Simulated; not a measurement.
6 insulators and semiconductors (one withheld from the table), relaxed with r2SCAN and computed, in order of their electronic dielectric constant. Computed values for non-magnetic cells; some structures come from databases, others from prototypes and may be hypothetical.

```
                                    solid  mean ε∞, r2SCAN  gap, r2SCAN (eV)  gap, HSE06 (eV)  gap, PBE0 (eV)  PBE0 − HSE06 (eV)
                              CO2 (I-42d)              3.1              8.59             9.97           10.76              +0.79
                         AlN (h-MgO type)              4.3              4.03             4.74            5.46              +0.72
BaSrTi2O6 (tetragonal BaTiO3 sites, Pmm2)              5.5              2.26             3.34            4.08              +0.74
                           AgI (rocksalt)              6.5              1.19             1.82            2.49              +0.67
                              FeS2 (Pnnm)             15.3              1.34             2.25            2.96              +0.71
```

Question: CaAlSiH (P3m1) has a = 4.128 Å, c = 4.724 Å and an r2SCAN gap of 0.63 eV. Estimate its row.

Answer:

| solid | mean ε∞, r2SCAN | gap, r2SCAN (eV) | gap, HSE06 (eV) | gap, PBE0 (eV) | PBE0 − HSE06 (eV) |
| --- | --- | --- | --- | --- | --- |
| CaAlSiH (P3m1) | 12.1 | 0.63 | 0.88 | 1.50 | +0.62 |

HSE06 opens the r2SCAN gap by 0.25 to 1.38 eV; the correlation with 1/ε∞ is 0.66, and six solids can't settle a trend.

Spin-orbit coupling is left out, which matters wherever the heavy atoms make up the band edges.

The meshes of the hybrids are coarse, so their gaps aren't converged to the digits shown.

For a response run the program warns that the ground state's bands aren't all converged, so ε∞ carries an extra error.

Run times: 47 timed runs behind this (inputs of 2 to 10 atoms) needed 3.3 s to 4.4 min of wall time each (median 43 s), on 2 to 4 threads of various AMD EPYC and Arm Neoverse processors, plus one NVIDIA H100 GPU for 3 of the runs. Of these: PBE band structure (6 runs), 3.3 to 29 s each on 2 to 4 threads; HSE06 single point (6 runs), 49 s to 2.6 min each on 2 to 4 threads, plus one NVIDIA H100 GPU for one of the runs. Each time covers all that its run computed. The hosts were shared, and the program was a development build.
